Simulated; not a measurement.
## AsRu: the effect of Hubbard term

The system is AsRu.

```
Ru As
1.0
     5.73150    0.00000    0.00000
     0.00000    3.34278    0.00000
     0.00000    0.00000    6.36869
Ru As
4 4
Direct
  0.00543 0.75000 0.20446
  0.99457 0.25000 0.79554
  0.50543 0.75000 0.29554
  0.49457 0.25000 0.70446
  0.80378 0.75000 0.56990
  0.19622 0.25000 0.43010
  0.30378 0.75000 0.93010
  0.69622 0.25000 0.06990
```

The cell is a database's computed one.

Alike in all runs:

```yaml
Program: an electronic-structure code
Task: band structure
Functional: PBEsol
Potentials_or_basis: built-in PAW
Cutoff: "420 eV (not typed: the program's choice for these potentials)"
k_mesh: 5 × 8 × 4
Occupations: fermi-dirac, width 0.05 eV
Spin: no spin polarisation
Path: "[[\"G\", \"X\", \"S\", \"Y\", \"G\", \"Z\", \"U\", \"R\", \"T\", \"Z\"], [\"Y\", \"T\"], [\"U\", \"X\"], [\"S\", \"R\"]]"
Points_for_each_segment_of_the_path: 10
Hubbard_projectors: ortho-atomic (the default)
Double_counting: fll (the default)
```

Task: One run gave: pressure -5.6 GPa; largest force 0.23 eV/Å. Which Hubbard term did it use?
A. Ru d U = 6 eV
B. Ru d U = 2 eV
C. Ru d U = 1 eV
D. Ru d U = 8 eV
E. Ru d U = 3 eV

Result: E.

| Hubbard term | pressure (GPa) | largest force (eV/Å) |
| --- | --- | --- |
| none | -4.1 | 0.14 |
| Ru d U = 1 eV | -4.7 | 0.05 |
| Ru d U = 2 eV | -5.2 | 0.11 |
| Ru d U = 3 eV | -5.6 | 0.23 |
| Ru d U = 4 eV | -5.7 | 0.34 |
| Ru d U = 5 eV | -5.7 | 0.45 |
| Ru d U = 6 eV | -5.4 | 0.55 |
| Ru d U = 8 eV | -4.0 | 0.78 |

Caveats: the PAW data sets come from PBE, with cores solved anew for the run's functional, which leaves a small shift of forces and pressure; U without spin polarisation on a metal has little footing (some runs); the U is typed as a test and isn't derived for this compound (some runs).

Wall times with 8 atoms in the input: PBEsol+U band structure (7 runs), 22 to 30 s each; PBEsol band structure, 25 s. They ran on 4 threads of Arm Neoverse V1. Launch command: `dft run input.yaml --threads 4 --pin off --max-ram 11264MiB --backend cpu --events-out ev --progress --plain --runs-dir out`. Each time covers all that its run computed. The hosts were shared with other jobs. The program was a development build.
